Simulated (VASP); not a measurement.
Runs of VASP 6.6.1 on MgNi3C. Symmetry: Pm-3m, No. 221, cubic system. The conventional cell has a = 3.809 Å, b = 3.809 Å, c = 3.809 Å, α = 90.00°, β = 90.00°, γ = 90.00°. Ni (site symmetry 4/mmm) has 2 C at 1.90 Å as nearest neighbours. Around Mg (site symmetry m-3m) lie 12 Ni at 2.69 Å. C (site symmetry m-3m) has 6 Ni at 1.90 Å as nearest neighbours. 

```tsv
potentials or basis	pressure (GPa)	moment (μB)
VASP PAW PBE potentials, release 54 (Ni, Mg, C)	1.6	0.52
VASP PAW PBE potentials, release 64 (Ni, Mg, C_s)	1.7	0.52
VASP PAW PBE potentials, release 64 (Ni, Mg, C)	1.6	0.52
VASP PAW PBE potentials, release 64 (Ni_sv_GW, Mg_sv_GW, C_GW)	1.3	0.54
VASP PAW PBE potentials, release 64 (Ni_GW, Mg_GW, C_GW)	(a)	0.53
VASP PAW PBE potentials, release 64 (Ni, Mg, C_h)	1.6	0.52
VASP PAW PBE potentials, release 64 (Ni_pv, Mg_pv, C)	1.6	0.53
```

Alike in all rows: task band structure; level PBE; spin collinear, ferromagnetic start; cell as given; k mesh 5 × 5 × 5; cutoff (eV) 900; smearing fermi-dirac 0.05 eV.

**Question.** Fill in the values left out.

**Answer.** (a) 1.4.

Caveats: the cutoff is under 1.25 times the usual one of these potentials, so pressure, stress and relaxed cells hold a basis-set (Pulay) error (some runs).

The runs don't all hold the same shells in valence.

Timing: 7 timed runs behind this (PBE band structure; inputs of 5 atoms) took 3.5 to 17 min of wall time each (median 3.8 min), on one MPI rank of Intel Xeon Platinum 8488C (Sapphire Rapids). Launch command: `mpirun -np 1 vasp_std > vasp.out`. The hosts were shared with other jobs.
